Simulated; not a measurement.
Something may be wrong with this calculation of CrB2.

input.yaml

```yaml
crystal:
  lattice:
    - [2.97, 0.0, 0.0]
    - [-1.485, 2.5720954492, 0.0]
    - [0.0, 0.0, 3.07]
  atoms:
    - { symbol: Cr, position: [0.0, 0.0, 0.0] }
    - { symbol: B, position: [0.6666666667, 0.3333333333, 0.5] }
    - { symbol: B, position: [0.3333333333, 0.6666666667, 0.5] }
hamiltonian:
  xc: pbe
  pseudopotentials: { kind: paw }
magnetization:
  spin_polarized: true
  initial_magnetization: 0.0
  spin_locking: { lock_magnetization: hard }
kpoints:
  mp_grid: { grid: [9, 9, 7], kspacing: 0.3 }
scf:
  occupations: { method: fermi_dirac, width: 0.05 }
  max_iter: 50
output:
  forces: true
  stress: true
  eigenvalues: true
```

Potentials or basis: built-in PAW.

Run with:

```bash
$ dft run input.yaml --threads 2 --pin off --max-ram 5632MiB --backend cpu --events-out ev --progress --plain --runs-dir out
```

Output:

```text
Error: invalid value for `kpoints.mp_grid.kspacing`: mutually exclusive with `grid` — set one or the other
```

Q: Diagnose the run.

A: The program refused the input. The input holds a flaw that was put in on purpose: a mesh with a zero or a mesh and a spacing (kpoints.mp_grid.kspacing = 0.3).

A sound run on the same cell differs in these lines of the main input:
```diff
@@ -18 +18 @@
-  mp_grid: { grid: [9, 9, 7], kspacing: 0.3 }
+  mp_grid: { grid: [9, 9, 7] }
@@ -21 +21 @@
-  max_iter: 50
+  lower_state_search: "off"
```
